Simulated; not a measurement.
# CrN under changes of volume

One of the cells (10.646 Å³/atom); the others are scaled copies at fixed shape and fractional positions:

```xyz
2
Lattice="0.0000 2.1999 2.1999 2.1999 0.0000 2.1999 2.1999 2.1999 0.0000" Properties=species:S:1:pos:R:3 pbc="T T T"
Cr    3.2998    3.2998    3.2998
N     0.0000    0.0000    0.0000
```

The cell comes from a database or a generator and needn't be the stable form of this composition.

* Program: an electronic-structure code
* Functional: PBEsol
* Potentials or basis: built-in PAW
* Cutoff: 420 eV (not typed: the program's choice for these potentials)
* k mesh: 10 × 10 × 10
* Occupations: fermi-dirac, width 0.05 eV
* Spin: collinear spin, ferromagnetic start
* Starting moments: [3.0, 0.0] μB

```tsv
volume (Å³/atom)	energy over the lowest point (meV/atom)	pressure (GPa)	moment (μB per cell)
10.007	?	?	?
10.220	0.00	-1.6	1.73
10.433	4.38	-5.6	1.82
10.646	14.19	-9.6	1.87
10.859	29.24	-13.2	1.91
11.072	48.83	-16.4	1.96
11.285	72.34	-19.2	2.01
```

Question: What does the run at 10.007 Å³/atom give?

Answer: Energy over the lowest point 0.76 meV/atom; pressure 2.8 GPa; moment 1.63 μB per cell.

Worked out: A Birch-Murnaghan fit of order 3 (a polynomial in V^(-2/3)) to the other rows has its minimum at 10.18 Å³/atom, just outside them, with B0 = V·E''(V) = 232 GPa and B' = 4.3. It gives 2.04 meV/atom at 10.007 Å³/atom, against the run's 0.76, and -dE/dV = 4.1 GPa, against 2.8. A parabola through the other rows of the moment, of slope 0.367 μB per Å³/atom there, extrapolates to 1.66 μB, against the run's 1.63.

Energies are extrapolated to zero smearing.

Caveats: a cell with one magnetic atom can't hold antiferromagnetic order, which such compounds often take; the PAW data sets come from PBE, with cores solved anew for the run's functional, which leaves a small shift of forces and pressure.

Timing: 7 timed runs behind this (PBEsol single point; inputs of 2 atoms) needed 3 to 4 s of wall time each (median 3.1 s), on one thread of Intel Xeon at 2.3 GHz. Launch command: `dft run input.yaml --threads 1 --pin off --max-ram 3584MiB --backend cpu --events-out ev --progress --plain --runs-dir out`. The hosts were shared with other jobs. The program was a development build.
